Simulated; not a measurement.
**Energy ranking of Ru structures**

Computed with DFT r2SCAN, scalar-relativistic, plane waves, PAW. Settings: cutoff 500 eV, Γ-centred meshes no coarser than 0.19 Å⁻¹ for metals and 0.3 Å⁻¹ for insulators (2π included), Gaussian smearing.

All energies are static (0 K, no zero-point motion). Larger cells and other orderings weren't all tried, so the list isn't exhaustive. The k mesh leaves about 4 meV/atom of noise in metals. No run is spin-polarised.

| # | started from | space group | atoms | V (Å³/atom) | ΔE (meV/atom) | gap on mesh (eV) |
| --- | --- | --- | --- | --- | --- | --- |
| 1 | database cell | P6_3/mmc (No. 194) | 2 | 13.5 | 0 | 0.00 |
| 2 | samarium (9R) type | R-3m (No. 166) | 3 | 13.5 | 42 | 0.00 |
| 3 | dhcp type | P6_3/mmc (No. 194) | 4 | 13.5 | 87 | 0.00 |
| 4 | database cell | Fm-3m (No. 225) | 1 | 13.6 | 121 | 0.00 |
| 5 | omega type | P6/mmm (No. 191) | 3 | 13.8 | 267 | 0.00 |
| 6 | beta-tungsten (A15) type | Pm-3n (No. 223) | 8 | 13.9 | 408 | 0.00 |
| 7 | alpha-gallium type, changed | I4/mmm (No. 139) | 2 | 15.1 | 412 | 0.00 |
| 8 | black phosphorus type, changed | Cmce (No. 64) | 4 | 14.5 | 609 | 0.00 |
| 9 | bcc type | Im-3m (No. 229) | 1 | 13.9 | 657 | 0.00 |
| 10 | simple hexagonal type | P6/mmm (No. 191) | 1 | 14.7 | 883 | 0.00 |
| 11 | beta-tin type | I4_1/amd (No. 141) | 2 | 15.2 | 933 | 0.00 |
| 12 | alpha-boron type | R-3m (No. 166) | 12 | 18.4 | 955 | 0.00 |
| 13 | lonsdaleite type | P6_3/mmc (No. 194) | 4 | 19.4 | 1153 | 0.00 |
| 14 | diamond type | Fd-3m (No. 227) | 2 | 19.8 | 1162 | 0.00 |
| 15 | simple cubic type | Pm-3m (No. 221) | 1 | 15.5 | 1167 | 0.00 |
| 16 | graphite type, changed | P6_3/mmc (No. 194) | 4 | 17.4 | 1367 | 0.00 |

The lowest structure: Space group P6_3/mmc (No. 194), hexagonal, a = 2.702 Å, c = 4.266 Å. Around Ru lie 12 Ru at 2.64–2.70 Å.

```xyz
2
Lattice="2.7023 0.0000 0.0000 -1.3512 2.3403 0.0000 0.0000 0.0000 4.2660" Properties=species:S:1:pos:R:3 pbc="T T T"
Ru    0.0000    1.5602    1.0665
Ru    1.3512    0.7801    3.1995
```

The second: Space group R-3m (No. 166), trigonal, a = 2.699 Å, c = 19.304 Å. Ru on Wyckoff site a (1 atom of the primitive cell) has 12 Ru at 2.68–2.70 Å; around Ru on Wyckoff site c (2 atoms of the primitive cell) lie 12 Ru at 2.60–2.70 Å.

Time and hardware: 24 of the runs behind this (r2SCAN cell relaxation) took 5.3 s to 7.6 min of wall time each (median 64 s), on 1 to 4 threads of Arm Neoverse V2 or Intel Xeon Platinum 8488C (Sapphire Rapids), where recorded. Some hosts were shared with other jobs. The program was a development build.
